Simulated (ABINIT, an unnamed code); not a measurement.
The equilibrium volume of LuSb

Symmetry: Fm-3m, No. 225, cubic system. The conventional cell has a = 6.079 Å, b = 6.079 Å, c = 6.079 Å, α = 90.00°, β = 90.00°, γ = 90.00°. Lu (site symmetry m-3m) has 6 Sb at 3.04 Å as nearest neighbours. Sb (site symmetry m-3m) is surrounded by 6 Lu at 3.04 Å.

The cell is a database's computed one, not the measured one.

```csv
rung,level,program and potentials,cutoff (eV),k mesh,smearing,core time,chip,equilibrium volume (Å³/atom),notes
GGA + dispersion,BLYP+D4,"unnamed code, all-electron LAPW, scalar-relativistic",-,8 × 8 × 8,fermi-dirac 0.05,31 s,Arm Neoverse V1,27.93,-
GGA,PBEsol,"unnamed code, all-electron LAPW, scalar-relativistic",-,8 × 8 × 8,fermi-dirac 0.05,38 s,Arm Neoverse V1,26.99,-
GGA + dispersion,BLYP+D3(BJ),"unnamed code, all-electron LAPW, scalar-relativistic",-,8 × 8 × 8,fermi-dirac 0.05,39 s,Arm Neoverse V1,27.00,-
GGA,BLYP,"unnamed code, all-electron LAPW, scalar-relativistic",-,8 × 8 × 8,fermi-dirac 0.05,40 s,Arm Neoverse V1,29.78,-
GGA + dispersion,PBEsol+D4,"unnamed code, all-electron LAPW, scalar-relativistic",-,8 × 8 × 8,fermi-dirac 0.05,42 s,Arm Neoverse V1,26.49,-
GGA + dispersion,PBEsol+D3(BJ),"unnamed code, all-electron LAPW, scalar-relativistic",-,8 × 8 × 8,fermi-dirac 0.05,44 s,Arm Neoverse V2,25.88,-
LDA,LDA,"unnamed code, all-electron LAPW, scalar-relativistic",-,8 × 8 × 8,fermi-dirac 0.05,67 s,Arm Neoverse N1,26.09,-
GGA,PBEsol,"ABINIT, PseudoDojo NC SR PBEsol v0.4.1 standard",1361,6 × 6 × 6,fermi-dirac 0.05,-,AMD EPYC 7R43 Zen 3,26.94,-
```

Times are single runs on shared hosts and different chips, so they are rough; meshes, cutoffs and the tasks' sizes weigh on the time. Task: relaxation of cell and atoms. All rows: no spin polarisation. Smearing widths are in eV. For a metal such meshes aren't converged. Meshes differ between rows, which moves values too. Meshes are those of the run's cell of 2 atoms unless a note names another. Relaxations start from the cell shown or near it and stop with a little pressure left. Runs on faulty files, with rough fits or with known faults for this quantity aren't shown. PBE isn't shown for this crystal. No row holds spin-orbit coupling.

By rung: LDA 26.09; GGA + dispersion 25.88 to 27.93; GGA 26.94 to 29.78 (Å³/atom).
